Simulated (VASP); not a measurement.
Crystal: CuPd (Skaergaardite).

```xyz
2
Lattice="2.9880 0.0000 0.0000 0.0000 2.9880 0.0000 0.0000 0.0000 2.9880" Properties=species:S:1:pos:R:3 pbc="T T T"
Pd    1.4940    1.4940    1.4940
Cu    0.0000    0.0000    0.0000
```

* Program: VASP 6.6.1
* Task: relaxation of cell and atoms
* Functional: PBE
* Potentials or basis: VASP PAW PBE potentials, release 64 (Pd, Cu)
* Cutoff: 600 eV
* k mesh: 9 × 9 × 9
* Occupations: fermi-dirac, width 0.05 eV
* Spin: no spin polarisation

At the start: pressure 4.6 GPa; volume 13.34 Å³/atom.

Question: How do energy, volume and symmetry change on relaxing?

Answer: Over 3 steps the energy falls by 5.1 meV/atom and the volume is 13.71 Å³/atom (+2.8 %); space group Pm-3m (No. 221, to 0.05 Å).

The path:
```csv
step,energy change (eV),largest force (eV/Å),pressure (GPa),volume (Å³)
1,0.0000,0.0000,4.57,26.68
2,-0.0011,0.0000,-3.84,28.17
3,-0.0103,0.0000,-0.05,27.43
```

Final structure:
```
Pd Cu
1.0
     3.01578    0.00000    0.00000
     0.00000    3.01578    0.00000
     0.00000    0.00000    3.01578
Pd Cu
1 1
Direct
  0.50000 0.50000 0.50000
  0.00000 0.00000 0.00000
```

The PBE cell relaxation behind this (2 atoms in its input) took 20 s on one MPI rank of Intel Xeon Platinum 8488C (Sapphire Rapids). Command: `mpirun -np 1 vasp_std > vasp.out`. The host was shared with other jobs, which can slow a run.
